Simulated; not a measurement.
A run of the program is set up as follows.

File input.yaml:

```yaml
crystal:
  lattice:
    - [2.8479936316, 0.0, 0.0]
    - [-1.0646527624, 2.6415113517, 0.0]
    - [0.0, 0.0, 23.5014430068]
  atoms:
    - { symbol: Mo, position: [0.0, 0.0, 0.3191293402] }
    - { symbol: Ti, position: [0.5, 0.5, 0.4095646701] }
    - { symbol: Mo, position: [0.0, 0.0, 0.5] }
    - { symbol: Ti, position: [0.5, 0.5, 0.5904353299] }
    - { symbol: Mo, position: [0.0, 0.0, 0.6808706598] }
kpoints:
  mp_grid: { grid: [10, 10, 1] }
scf:
  occupations: { method: fermi_dirac, width: 0.05 }
hamiltonian:
  xc: pbe
  pseudopotentials: { kind: all_electron, lapw: { basis_error: 0.002 } }
output:
  forces: true
  stress: true
  eigenvalues: true
```

Potentials or basis: all-electron LAPW, scalar-relativistic.

Launch:

```sh
$ dft run input.yaml --threads 8 --pin off --max-ram 28672MiB --backend cpu --events-out ev --progress --plain --runs-dir out
```

Question: Predict the band gap on the k mesh.

Answer: None (metal or under the smearing width).

Question: Estimate the largest force.

Answer: 0.236 eV/Å.

Question: Estimate the work function.

Answer: 4.76 eV.

Forces in eV/Å, atoms in the order of the input:
```
Mo   0.000  0.000  0.174
Ti   0.000  0.000 -0.236
Mo   0.000  0.000  0.000
Ti   0.000  0.000  0.236
Mo   0.000  0.000 -0.174
```

Timing: the PBE single point behind this (5 atoms in its input) needed 27 s of wall time on 8 threads of Intel Xeon at 2.5 GHz (Skylake/Cascade Lake), with a peak memory of 1 GiB. The host was shared, and the program was a development build.
